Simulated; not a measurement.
Runs of the program on CrSe2. It takes space group P-3m1 (No. 164, trigonal). The conventional cell has a = 3.528 Å, b = 3.528 Å, c = 5.773 Å, α = 90.00°, β = 90.00°, γ = 120.00°. Se (site symmetry 3m) is surrounded by 3 Cr at 2.49 Å. Around Cr (site symmetry -3m) lie 6 Se at 2.49 Å. The cell comes from a database or a generator and needn't be the stable form of this composition.

```tsv
task	level	k mesh	atoms under strain	points for each segment of the path	gap on the mesh (eV)	pressure (GPa)	moment (μB)	largest force (eV/Å)
elastic constants	PBEsol	7 × 7 × 4	relaxed	-	none	(a)	2.16	-
phonons	PBEsol	7 × 7 × 4	-	-	none	-	2.16	-
band structure	revPBE	9 × 9 × 5	-	14	none	2.3	2.20	0.19
band structure	RPBE	9 × 9 × 5	-	14	none	(b)	2.20	0.22
```

Alike in all rows: potentials or basis built-in PAW; spin collinear, ferromagnetic start; cell as given; cutoff (eV) 420; smearing fermi-dirac 0.05 eV.

**Question.** Fill in the values left out.

**Answer.** (a) -3.2; (b) 3.1.

Caveats: this functional lacks dispersion, which binds the layers, so the pressure and a relaxed spacing across them are unreliable; a cell with one magnetic atom can't hold antiferromagnetic order, which such compounds often take; the PAW data sets come from PBE, with cores solved anew for the run's functional, which leaves a small shift of forces and pressure; the cell is more than 3 GPa from zero pressure, which shifts response properties (some runs); elastic constants of metals need much finer meshes, so these are rough (some runs).

A k mesh can miss the band edges, and the runs leave out spin-orbit coupling on Se.

A gap of «none» marks a metal or a gap under the smearing width.

Runs at the PBE level aren't shown here.

Wall-clock times: revPBE band structure (3 atoms), 14 s; RPBE band structure (3 atoms), 14 s; PBEsol phonon run, 41 s; PBEsol elastic-constant run (3 atoms), 2.1 min. They ran on 2 threads of AMD EPYC 7R13 (Zen 3) or Intel Xeon Platinum 8259CL (Skylake/Cascade Lake). Launch command: `dft run input.yaml --threads 2 --pin off --max-ram 5632MiB --backend cpu --events-out ev --progress --plain --runs-dir out`. Each time covers all that its run computed. The hosts were shared, and the program was a development build.
